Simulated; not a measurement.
NaTaO3: a ladder of calculations

Cell of run 1: a structure deposited in the COD, taken as it stands.

Space group Pnma (No. 62); a = 5.5212, b = 7.7890, c = 5.4768 Å.

| site | Wyckoff | site symmetry | x | y | z |
| --- | --- | --- | --- | --- | --- |
| Na | 4c | .m. | 0.5180 | 0.2500 | 0.0023 |
| Ta | 4a | -1 | 0.0000 | 0.0000 | 0.0000 |
| O9 | 4c | .m. | 0.9899 | 0.2500 | 0.9384 |
| O13 | 8d | 1 | 0.2845 | 0.0310 | 0.2143 |

One atom of each set is listed.

Relaxed positions (PBE, cell held):

Na (0.5250, 0.2500, 0.0042)
Ta (0.0000, 0.0000, 0.0000)
O9 (0.9857, 0.2500, 0.9296)
O13 (0.2886, 0.0360, 0.2106)

All runs are DFT with the program (plane waves and PAW, scalar-relativistic unless spin–orbit coupling is named, Γ-centred meshes, Fermi–Dirac smearing where given) in this cell.

Run 1: PBE, atoms as given; 420 eV, 5×3×5 k-points, smearing 0.02 eV.
Run 2: PBE, atoms relaxed; 420 eV, 5×3×5 k-points, smearing 0.02 eV.
Run 3: r2SCAN, at the relaxed atoms; 500 eV, 5×3×5 k-points, smearing 0.02 eV.
Run 4: PBE, gradients read without the response of the cores, at the relaxed atoms; 420 eV, 5×3×5 k-points, smearing 0.02 eV.

```csv
run,Na V_zz (η),Ta V_zz (η),O9 V_zz (η),O13 V_zz (η)
1,0.54 (0.97),1.59 (0.67),1.40 (0.26),1.41 (0.32)
2,?,?,?,?
3,-0.63 (0.85),2.15 (0.08),1.85 (0.24),1.85 (0.30)
4,-0.58 (0.83),2.01 (0.11),1.73 (0.26),1.72 (0.29)
```

V_zz in 10²¹ V/m².

(1) Estimate the row of run 2.

## Answers

(1) Na: -0.59 (0.84); Ta: 2.16 (0.11); O9: 1.64 (0.27); O13: 1.63 (0.31). It lies nearest to run 4, from whose tensors on these sites it differs by 0.16 at most (largest principal value of the difference, on Ta). Taken one at a time, the positions of the atoms (as given or relaxed) move the tensors on these sites by up to 1.13 (largest principal value of the change, on Ta), the functional (r2SCAN with its higher cutoff) by 0.21 (O13), the response of the cores by 0.16 (Ta). On some sites the largest principal value moves to another axis from run to run, and the sign of V_zz can flip with it. On Na η is near 1, so the change of sign is little more than a relabelling of axes.

Without spin–orbit coupling the gradients at and beside Ta can be off by some per cent, at some sites by more. With these PAW files V_zz is typically within 2 to 3 % of all-electron values, but misses above 10 % occur on Ta. The cell isn't the equilibrium one in run 1 (calculated pressure 6 GPa), and the entry's cell may itself be off. Run 1: The values hang on the deposited positions: relaxing the atoms moves V_zz on Ta from 1.59 to 2.16, on O9 from 1.40 to 1.64.

Timing: 4 timed runs behind this (inputs of 20 atoms) needed 23 to 78 s of wall time each, on one thread of Intel Xeon Platinum 8488C (Sapphire Rapids). Launch command: `dft run input.yaml --threads 1 --pin off --max-ram 3072MiB --backend cpu --events-out ev --progress --plain --runs-dir out`. The hosts were shared, so the times are rough. The program was a development build.
